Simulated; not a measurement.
Input and command of a plane-wave DFT calculation:

```yaml
crystal:
  lattice:
    - [-2.0537858606, 2.0537858606, 6.8109733398]
    - [2.0537858606, -2.0537858606, 6.8109733398]
    - [2.0537858606, 2.0537858606, -6.8109733398]
  atoms:
    - { symbol: Ba, position: [0.0, 0.0, 0.0] }
    - { symbol: Zn, position: [0.75, 0.25, 0.5] }
    - { symbol: Zn, position: [0.25, 0.75, 0.5] }
    - { symbol: As, position: [0.63861088, 0.63861088, 0.0] }
    - { symbol: As, position: [0.36138912, 0.36138912, 0.0] }
basis:
  ecutwfc: 420
kpoints:
  mp_grid: { grid: [12, 12, 12] }
hamiltonian:
  xc: pbe
scf:
  occupations: { method: gaussian, width: 0.1 }
output:
  forces: true
  stress: true
  eigenvalues: true
relax:
  adjacent_minimum: "off"
  f_tol: 0.005
  max_steps: 80
  cell: { stress_tol: 0.05 }
```

```bash
dft run input.yaml --threads 2 --pin off --max-ram 5120MiB --backend cpu --events-out ev --progress --plain --runs-dir out
```

Processor: AMD EPYC 9B45 (Zen 5), 2 threads, on a host shared with other jobs.

How long does it run, and how much memory does it take?

About 38 s on 2 threads of AMD EPYC 9B45 (Zen 5) (shared host), peak memory 0.89 GiB. It solves 39 bands at 163 k points (the mesh reduced by the symmetry that the task leaves, which can be less than the crystal's) with about 2275 plane waves (on the last cell), in 36 SCF iterations over 5 ionic steps.
